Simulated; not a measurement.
# What is wrong with this input? (CoO)

Someone meant to compute CoO with PBE, plane waves and PAW and wrote this input.

```yaml
crystal:
  lattice:
    - [-1.5080001529, 1.5080001529, 2.1072499549]
    - [1.5080001529, -1.5080001529, 2.1072499549]
    - [1.5080001529, 1.5080001529, -2.1072499549]
  atoms:
    - { symbol: Co, position: [0.0, 0.0, 0.0], spin: 2.73 }
    - { symbol: O, position: [0.5, 0.5, 0.0], spin: 0.35 }
basis:
  ecutwfc: 420
kpoints:
  mp_grid: { grid: [20, 20, 20] }
hamiltonian:
  xc: gga
scf:
  occupations: { method: gaussian, width: 0.1 }
output:
  forces: true
  stress: true
  eigenvalues: true
  populations: true
magnetization:
  spin_polarized: true
```

Command:

```bash
dft run input.yaml --threads 1 --pin off --max-ram 2560MiB --backend cpu --events-out ev --progress --plain --runs-dir out
```

Output, shortened:

```text
Error: YAML parse error: error: line 14 column 7: hamiltonian.xc: unknown variant `gga`, expected one of `lda`, `lda-pw`, `pw92`, `pbe`, `pbesol`, `rpbe`, `revpbe`, `blyp`, `pbe0`, `revpbe0`, `b3lyp`, `b3lyp5`, `hse06`, `wpbeh`, `hiss`, `lc_wpbe`, `cam_b3lyp`, `hf`, `r2scan`, `r2scanh`, `r2scan0`, `r2scan50`
  --> <input>:14:7
   |
12 |   mp_grid: { grid: [20, 20, 20] }
13 | hamiltonian:
14 |   xc: gga
   |       ^ hamiltonian.xc: unknown variant `gga`, expected one of `lda`, `lda-pw`, `pw92`, `pbe`, `pbesol`, `rpbe`, `revpbe`, `blyp`, `pbe0`, `revpbe0`, `b3lyp`, `b3lyp5`, `hse06`, `wpbeh`, `hiss`, `lc_wpbe`, `cam_b3lyp`, `hf`, `r2scan`, `r2scanh`, `r2scan0`, `r2scan50`
15 | scf:
16 |   occupations: { method: gaussian, width: 0.1 }
   |
```

Problem. Name the fault and the cure.

Solution. The fault is a functional's name that the program doesn't know. The name isn't in the program's list. The cure is a listed name.

Fix (which also takes the starting moments of the reference run):

```diff
 crystal:
   atoms:
-    - { symbol: Co, position: [0.0, 0.0, 0.0], spin: 2.73 }
-    - { symbol: O, position: [0.5, 0.5, 0.0], spin: 0.35 }
+    - { symbol: Co, position: [0.0, 0.0, 0.0], spin: 2.7 }
+    - { symbol: O, position: [0.5, 0.5, 0.0], spin: 0.34 }
 hamiltonian:
-  xc: gga
+  xc: pbe
```

With the mended input the run converges and gives a pressure of 0.00 GPa, no gap.

Time of the mended run: 47 s on 1 thread of Intel(R) Xeon(R) Processor @ 2.70GHz (shared host), peak memory 0.65 GiB.